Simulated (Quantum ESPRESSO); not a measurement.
Crystal: CaSi2.

```
Ca Si
1.0
     1.91913    1.10801    5.27851
    -1.91913    1.10801    5.27851
     0.00000   -2.21602    5.27851
Ca Si
1 2
Direct
  0.00000 0.00000 0.00000
  0.19684 0.19684 0.19684
  0.80316 0.80316 0.80316
```

The cell is a database's computed one.

| Property | Result |
| --- | --- |
| Program | Quantum ESPRESSO 7.5 |
| Task | single point |
| Functional | PBE |
| Potentials or basis | SSSP 1.3 efficiency PBE |
| Cutoff | 748 eV |
| Density cutoff | 5987 eV |
| k mesh | 8 × 8 × 8 |
| Occupations | fermi-dirac, width 0.05 eV |
| Spin | no spin polarisation |

On this cell: pressure 0.3 GPa; largest force 0.103 eV/Å; band gap on the k mesh none (metal or under the smearing width).

The same run follows on a disturbed copy (atoms moved at random, drawn with an rms of 0.05 Å):

```
CELL_PARAMETERS angstrom
1.91913 1.10801 5.27851
-1.91913 1.10801 5.27851
0.00000 -2.21602 5.27851
ATOMIC_POSITIONS crystal
Ca 0.00070 0.00212 0.99121
Si 0.19395 0.20936 0.18838
Si 0.81992 0.79076 0.79820
```

What changes?

The energy (extrapolated to zero smearing) moves by +12.3 meV/atom; pressure 0.4 GPa; largest force 0.842 eV/Å; band gap on the k mesh none (metal or under the smearing width).

Forces in eV/Å, atoms in the order of the input:
```
Ca   0.029 -0.002  0.187
Si   0.771 -0.185 -0.003
Si  -0.800  0.187 -0.184
```

Stress tensor (GPa, compression positive):
```
 0.78 -1.26  1.15
-1.26  0.27 -0.30
 1.15 -0.30  0.22
```

Cost: of two timed runs behind this (PBE single point; inputs of 3 atoms), the shorter took 2.2 min of wall time and the longer 7.5 min, on one thread of Arm Neoverse V2. Launch command of the longer: `OMP_NUM_THREADS=1 pw.x -in pw.in > pw.out`. The hosts were shared, so the times are rough.
